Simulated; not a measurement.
Runs of the program on CsH. Symmetry: Fm-3m, No. 225, cubic system. The conventional cell has a = 6.376 Å, b = 6.376 Å, c = 6.376 Å, α = 90.00°, β = 90.00°, γ = 90.00°. Around Cs (site symmetry m-3m) lie 6 H at 3.19 Å. H (site symmetry m-3m) has 6 Cs at 3.19 Å as nearest neighbours.

```csv
level,gap on the mesh (eV),pressure (GPa),relaxed volume (Å³/atom)
PBE+D4,2.52,0.0,30.68
PBE+D3(BJ),2.55,0.0,(b)
PBE,2.60,0.0,(a)
PBE+D3(BJ)-ATM,2.55,0.0,31.65
```

Alike in all rows: task relaxation of cell and atoms; potentials or basis built-in PAW; no spin polarisation; cell relaxed; k mesh 7 × 7 × 7; cutoff (eV) 420; smearing fermi-dirac 0.05 eV.

Q: Estimate the missing entries.

A: (a) 33.28; (b) 31.53.

Caveats: odd divisions of the mesh miss points on the zone boundary, where band edges often lie, so the gap on the mesh can be too wide; the plane-wave basis is chosen anew once the cell has moved, so the energies of steps on either side of that aren't comparable; spin-orbit coupling is left out, which moves the levels of the heavy elements.

A k mesh can miss the band edges, and the runs leave out spin-orbit coupling on Cs.

Timing: 4 timed runs behind this (inputs of 2 atoms) took 1.6 to 1.8 s of wall time each, on 2 threads of Intel Xeon Platinum 8488C (Sapphire Rapids). Among them: PBE cell relaxation, 1.6 s; PBE+D4 cell relaxation, 1.8 s. Each time covers all that its run computed. The hosts were shared, so the times are rough. The program was a development build.
